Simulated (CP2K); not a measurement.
CaC2:

```
Ca C
1.0
     4.21148    0.00000    0.00000
     0.65784    4.15978    0.00000
    -2.43466   -2.07989    2.73551
Ca C
1 2
Cartesian
  0.0000 0.0000 0.0000
  1.9580 1.6727 0.0000
  2.9113 2.4871 0.0000
```

The cell comes from a database or a generator and needn't be the stable form of this composition.

Base run:

```yaml
Program: CP2K 2026.2
Functional: PBE
Dispersion: D3(BJ)
Potentials_or_basis: POTENTIAL_UZH Ca GTH-PBE-q10, C GTH-PBE-q4; TZVP-MOLOPT-PBE-GTH basis
Density_cutoff: 6123 eV
k_mesh: 10 × 10 × 10
Occupations: fermi-dirac, width 0.05 eV
Spin: no spin polarisation
```

Its results: band gap on the k mesh 1.36 eV, indirect (least direct gap 2.41 eV); pressure -0.4 GPa; largest force 0.657 eV/Å.

The run is repeated on the same cell with these changes: dispersion from D3(BJ) to D3. What comes out?

Band gap on the k mesh 1.36 eV, indirect (least direct gap 2.41 eV); pressure 0.6 GPa; largest force 0.657 eV/Å.

Caveats: the basis of atomic orbitals isn't converged, which shifts pressures, moduli and gaps.

A k mesh can miss the band edges.

Wall-clock times with 3 atoms in the input: PBE+D3 single point, 44 s; PBE+D3(BJ) single point, 44 s. They ran on one thread of Arm Neoverse V2. Launch command: `OMP_NUM_THREADS=1 cp2k.psmp -i cac2_scf.inp -o cac2_scf.out`. This isn't a like-for-like benchmark. The hosts were shared with other jobs.
